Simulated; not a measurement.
Crystal: TiNi.

```
Ni Ti
1.0
     2.79989    0.00000    0.00000
    -0.00131    4.17109    0.00000
    -0.45186   -0.00906    4.64906
Ni Ti
2 2
Direct
  0.02096 0.24946 0.17805
  0.97904 0.75054 0.82195
  0.56461 0.74955 0.28832
  0.43539 0.25045 0.71168
```

The cell is a database's computed one.

Program: an electronic-structure code. Alike in all runs: task band structure; level PBEsol; spin collinear, ferromagnetic start; cell as given; k mesh 10 × 7 × 6; smearing fermi-dirac 0.05 eV. Hardware: 2 threads of AMD EPYC 9R45 96-Core Processor (Zen 5), on a shared host.

Order these runs on this cell by their wall time, lowest first.
A. potentials or basis PseudoDojo standard (PBEsol files); cutoff (eV) 1333
B. potentials or basis JTH PAW; cutoff (eV) 2400
C. potentials or basis built-in PAW; cutoff (eV) 420

C (19 s), A (82 s), B (210 s).

Caveats: the starting moments weren't kept.
